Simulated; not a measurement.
Runs of the program on KNi2S2. It takes space group I4/mmm (No. 139, tetragonal). Conventional cell: a = 3.791 Å, b = 3.791 Å, c = 12.829 Å, α = 90.00°, β = 90.00°, γ = 90.00°. Ni (site symmetry -4m2) is surrounded by 4 S at 2.36 Å and 4 Ni at 2.68 Å. K (site symmetry 4/mmm) is surrounded by 8 S at 3.23 Å. S (site symmetry 4mm) has 4 Ni at 2.36 Å as nearest neighbours.

| task | level | cell | smearing | gap on the mesh (eV) | pressure (GPa) | moment (μB) | relaxed volume (Å³/atom) |
| --- | --- | --- | --- | --- | --- | --- | --- |
| relaxation of cell and atoms | BLYP+D4 | relaxed | fermi-dirac 0.05 eV | - | 0.0 | 1.00 | (a) |
| single point | PBE | as given | gaussian 0.015 eV | none | -3.2 | 2.58 | - |
| relaxation of cell and atoms | revPBE+D4 | relaxed | fermi-dirac 0.05 eV | none | 0.0 | (b) | (c) |
| relaxation of cell and atoms | BLYP+D3(BJ) | relaxed | fermi-dirac 0.05 eV | - | 0.0 | 0.00 | 17.24 |

Alike in all rows: potentials or basis built-in PAW; spin collinear, ferromagnetic start; k mesh 10 × 10 × 10; cutoff (eV) 420.

Question: Estimate the missing entries.

Answer: (a) 18.44; (b) 2.06; (c) 17.87.

Caveats: the plane-wave basis is chosen anew once the cell has moved, so the energies of steps on either side of that aren't comparable (some runs); the PAW data sets come from PBE, with cores solved anew for the run's functional, which leaves a small shift of forces and pressure (some runs); forces of over 1 eV/Å show positions far from the minimum, so gaps and moduli don't describe the material at rest (some runs); pairwise dispersion overbinds metals, which lowers pressure and volume (some runs); the starting moments weren't kept (some runs).

A gap of «none» marks a metal or a gap under the smearing width.

Wall time of the runs with 5 atoms in the input: PBE single point, 8.1 s; revPBE+D4 cell relaxation, 49 s; BLYP+D4 cell relaxation, 70 s; BLYP+D3(BJ) cell relaxation, 72 s. They ran on 2 threads of AMD EPYC 9R45 (Zen 5). Launch command: `dft run input.yaml --threads 2 --pin off --max-ram 5632MiB --backend cpu --events-out ev --progress --plain --runs-dir out`. Each time covers all that its run computed. The hosts were shared with other jobs. The program was a development build.
